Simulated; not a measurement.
**Sc₂BC₂: frozen-core PAW against all-electron methods**

```
CELL_PARAMETERS angstrom
-1.66295 1.66295 5.33705
1.66295 -1.66295 5.33705
1.66295 1.66295 -5.33705
ATOMIC_POSITIONS crystal
Sc 0.34759 0.34759 0.00000
Sc 0.65241 0.65241 0.00000
B 0.00000 0.00000 0.00000
C 0.13816 0.13816 0.00000
C 0.86184 0.86184 0.00000
```

Atoms are numbered in the order listed.

Conventional cell: a = 3.326 Å, b = 3.326 Å, c = 10.674 Å, α = 90.00°, β = 90.00°, γ = 90.00°. Sc (atom 1) has 5 C at 2.24 to 2.36 Å as nearest neighbours. B (atom 3) has 2 C at 1.47 Å as nearest neighbours. Around C (atom 4) lie 1 B at 1.47 Å.

The cell is COD entry 1521920, as deposited and not checked against the literature; nothing was relaxed.

Spin polarisation is left out, and whether a magnetic state lies lower isn't shown here.

Methods: DFT, PBE, PAW with the program's default frozen-core files, scalar-relativistic; DFT, PBE, all-electron LAPW, scalar-relativistic.

For PAW: a Γ-centred 9×9×12 k mesh, Fermi–Dirac smearing of 0.08 eV, cutoff 420 eV, no spin polarisation; this mesh doesn't keep the crystal's whole symmetry, which leaves small spurious terms. LAPW targets a basis error of 1 meV/atom. The runs share mesh, smearing and spin set-up. Plane-wave (PAW) pressures include the program's estimate of the Pulay term.

Stress and pressure are positive in compression.

Levels count from the Fermi level.

PAW results:

```csv
quantity,PAW
pressure (GPa),1.37
stress xx (GPa),1.11
stress zz (GPa),1.90
"force on Sc1, z (eV/Å)",0.023
"force on C4, z (eV/Å)",0.280
highest filled level at Γ (eV),-0.038
lowest empty level at Γ (eV),0.425
highest filled level at S (eV),-0.423
lowest empty level at S (eV),2.415
highest filled level at S0 (eV),-0.423
lowest empty level at S0 (eV),2.415
```

(1) What does LAPW (all electrons) give for the same quantities?

Results:

(1) 
| quantity | LAPW |
| --- | --- |
| pressure (GPa) | 1.39 |
| stress xx (GPa) | 1.14 |
| stress zz (GPa) | 1.89 |
| force on Sc1, z (eV/Å) | 0.026 |
| force on C4, z (eV/Å) | 0.273 |
| highest filled level at Γ (eV) | -0.039 |
| lowest empty level at Γ (eV) | 0.426 |
| highest filled level at S (eV) | -0.423 |
| lowest empty level at S (eV) | 2.415 |
| highest filled level at S0 (eV) | -0.423 |
| lowest empty level at S0 (eV) | 2.415 |

Time and hardware: of two timed runs behind this (inputs of 5 atoms), the shorter needed 56 s of wall time and the longer 5 min, on 2 threads (processor not recorded). The program was a development build.
